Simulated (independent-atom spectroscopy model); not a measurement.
Electron backscattering and penetration of YMgGa

Material: YMgGa, density 4.505 g/cm³ (from a cell in the Crystallography Open Database). Monte Carlo simulation with 6000 electron tracks, free-atom Dirac elastic cross sections and the Joy-Luo stopping power; no straggling, secondaries or channelling.

Beam tilt 70° from the normal.

```tsv
beam (keV)	backscatter coefficient	mean exit energy / beam energy	depth holding 99 % of tracks (nm)	median deposition depth (nm)	radius holding 90 % of exits (nm)
7	0.58	0.80	320	77	200
15	0.59	0.82	1100	270	650
30	0.59	0.82	3500	910	2100
```

Run: 1.4 s of CPU time on 1 thread of Intel(R) Xeon(R) Processor @ 2.60GHz (shared host), peak memory 0.87 GiB.
